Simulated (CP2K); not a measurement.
## MgO in CP2K: the effect of dispersion

The system is MgO.

```xyz
2
Lattice="2.9656 0.0000 0.0000 1.4828 2.5683 0.0000 1.4828 0.8561 2.4214" Properties=species:S:1:pos:R:3 pbc="T T T"
Mg    0.0000    0.0000    0.0000
O     2.9656    1.7122    1.2107
```

The cell is a database's computed one.

Alike in all runs:

* Program: CP2K 2026.2
* Task: single point
* Functional: PBE
* Potentials or basis: POTENTIAL_UZH Mg GTH-PBE-q10, O GTH-PBE-q6; TZVP-MOLOPT-PBE-GTH basis
* Density cutoff: 19048 eV
* k mesh: 11 × 11 × 11
* Occupations: fermi-dirac, width 0.05 eV
* Spin: no spin polarisation

Q: One run gave: pressure 10.9 GPa. Which dispersion did it use?
A. D3
B. D2
C. D4
D. none
E. D3(BJ)

A: D.

```csv
dispersion,pressure (GPa)
none,10.9
D2,4.7
D3,6.4
D3(BJ),5.6
D4,7.7
rVV10,9.5
D3(BJ)+ATM,6.2
```

Caveats: the basis of atomic orbitals isn't converged, which shifts pressures, moduli and gaps; the run breaks the cell's symmetry a little (some runs).

Not every run made on this cell is shown here.

Timing: 7 timed runs behind this (inputs of 2 atoms) took 45 to 82 s of wall time each (median 45 s), on one thread of Intel Xeon 6975P-C (Granite Rapids). Among them: PBE single point, 45 s; PBE+D4 single point, 46 s. Each time covers all that its run computed. The hosts were shared with other jobs.
